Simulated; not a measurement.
# SiRu (Pm-3m): equation of state

Aim: energy against volume of SiRu in PBE, for its equilibrium volume and stiffness.

All numbers are computed with an electronic-structure code; they aren't measurements. Logs are shortened: lines on timing, memory, paths and dates and some standing lists are left out, and cuts for length are marked.

## (1) The structure

Symmetry: Pm-3m, No. 221, cubic system. The conventional cell has a = 2.916 Å, b = 2.916 Å, c = 2.916 Å, α = 90.00°, β = 90.00°, γ = 90.00°. Ru (site symmetry m-3m) has 8 Si at 2.53 Å as nearest neighbours. Si (site symmetry m-3m) has 8 Ru at 2.53 Å as nearest neighbours.

The cell comes from a database or a generator and needn't be the stable form of this composition.

## (2) Equation of state, PBE

Potentials or basis: all-electron LAPW, scalar-relativistic.

This step only gathers the single runs of the series.

Results:

```
Equilibrium volume                      : 12.66 Å³/atom
Bulk modulus                            : 259 GPa
Pressure derivative of the bulk modulus : 4.4
```

Energy against volume, from the lowest point:
| volume (Å³/atom) | energy (meV/atom) |
| --- | --- |
| 11.655 | 75.35 |
| 11.903 | 41.28 |
| 12.151 | 18.05 |
| 12.399 | 4.62 |
| 12.647 | 0.00 |
| 12.895 | 3.28 |
| 13.143 | 13.64 |

Cost: the PBE equation of state behind this (2 atoms in its input) took 46 s of wall time on one thread of Arm Neoverse V1. The host was shared, so the time is rough. The program was a development build.
